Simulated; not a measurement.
Input and command of a calculation (plane waves; scalar-relativistic PAW potentials unless the input names others):

```yaml
crystal:
  lattice:
    - [4.1235201641, 0.0, 0.0]
    - [0.0, 4.1235201641, 0.0]
    - [0.0, 0.0, 4.1235201641]
  atoms:
    - { symbol: Cs, position: [0.0, 0.0, 0.0] }
    - { symbol: Cl, position: [0.5, 0.5, 0.5] }
basis:
  ecutwfc: 420
kpoints:
  mp_grid: { grid: [6, 6, 6] }
hamiltonian:
  xc: pbe
  hubbard: { sites: [{ species: Cs, l: f, u_eff: 30.0 }] }
scf:
  occupations: { method: fixed }
  max_iter: 100
output:
  forces: true
  eigenvalues: true
  stress: true
```

```bash
dft run input.yaml --threads 1 --pin off --max-ram 1228MiB --backend cpu --events-out ev --progress --plain --runs-dir out
```

**Question.** Will this input run?

**Answer.** The program refuses it, because of a U on a shell that isn't there (hamiltonian.hubbard: not typed → {"sites": [{"species": "Cs", "l": "f", "u_eff": 30.0}]}). Without that key it is accepted.

Abridged log:
```
Error: inconsistent input (hamiltonian.hubbard.sites[].l, hamiltonian.hubbard.sites[].shell): the file of Cs doesn't list 4f, and it can't be added: PBE doesn't bind the shell 4f of the free atom, whose level lies at +0.78 eV. Type an atom or ion with it (hamiltonian.pseudopotentials.projection_atoms), take another file or name another shell
```